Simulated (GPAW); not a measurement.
TbO2, 3 atoms in the cell. It takes space group Fm-3m (No. 225, cubic). The conventional cell has a = 5.220 Å, b = 5.220 Å, c = 5.220 Å, α = 90.00°, β = 90.00°, γ = 90.00°. Tb (site symmetry m-3m) is surrounded by 8 O at 2.26 Å. O (site symmetry -43m) has 4 Tb at 2.26 Å as nearest neighbours. 

| Item | Value |
| --- | --- |
| Program | GPAW 26.7.0 |
| Task | band structure |
| Functional | r2SCAN |
| Potentials or basis | GPAW PAW data sets (gpaw-data 1.2.1) |
| Cutoff | 800 eV |
| Basis | pw |
| k mesh | 6 × 6 × 6 |
| Occupations | fermi-dirac, width 0.05 eV |
| Spin | collinear spin, ferromagnetic start |
| Starting moments | [6.0, 0.0, 0.0] μB |
| Hubbard terms | Tb f U = 7 eV |
| Maxiter | 150 |
| Band path | GXWKGLUWLK,UX |
| Band points | 100 |

Potentials or basis: GPAW PAW data sets (gpaw-data 1.2.1), pw.

Launch:

```bash
$ OMP_NUM_THREADS=1 python run.py
```

Hardware: 1 thread of Intel(R) Xeon(R) Platinum 8488C (Sapphire Rapids) (shared host).

Question: How long does it take, and how much memory?

Answer: It took 6.1 min on 1 thread of Intel(R) Xeon(R) Platinum 8488C (Sapphire Rapids) (shared host), peak memory 1.4 GiB. Counts: scf iterations 20, plane waves 1853, bands 31, k points 16.
